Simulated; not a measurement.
# Does RbCaCl3 in Pm-3m form from CaCl2 and RbCl?

Plane-wave DFT with scalar-relativistic PAW potentials, cutoff 420 eV, Γ-centred meshes chosen by cell and gap, Gaussian smearing with energies taken to zero width. Every cell was relaxed (cell and atoms) in a run of its own, within the symmetry of its start. Functional: PBE.

The ternary relaxed to Pm-3m, 5 atoms in the computed cell, a = 5.423 Å; sites (symmetry × multiplicity) Rb m-3m × 1, Ca m-3m × 1, Cl 4/mm.m × 3.

Total energies hold large constants for each element; a whole number of eV per atom of each element is taken off below, which cancels in a balanced reaction.

```csv
compound,lowest structure computed,structures tried,V (Å³/atom),gap on mesh (eV),"E (eV per formula unit, common shift removed)"
RbCaCl3,Pm-3m,2,31.89,4.96,-12.9777
CaCl2,Pnnm,4,29.13,5.33,-8.0979
RbCl,Fm-3m,2,37.53,4.84,-4.7651
```

Balance the reaction and work out its energy at 0 K.

The balance is CaCl2 + RbCl → RbCaCl3. ΔE = -0.115 eV per formula unit, -23 meV/atom, and the volume changes by -1.8 %. The ternary lies below these binaries, so it can form from them; whether it is stable also hangs on other ternaries and on other oxidation states, which this balance leaves out. Against the elements it is bound by 2.29 eV/atom, 100 times the size of this reaction energy: most of the binding is already in the binaries, and stability is decided by the small rest. A lower form of a binary that wasn't tried would raise the value, and a lower form of the ternary would lower it.

Time and hardware: 6 timed runs behind this needed 4 s to 2.9 min of wall time each (median 5.9 s), on 1 to 4 threads of various Arm Neoverse and Intel Xeon processors (where recorded). Launch command of the longest: `dft run input.yaml --threads 1 --pin off --max-ram 2560MiB --backend cpu --events-out ev --progress --plain --runs-dir out`. Some hosts were shared, and the program was a development build.
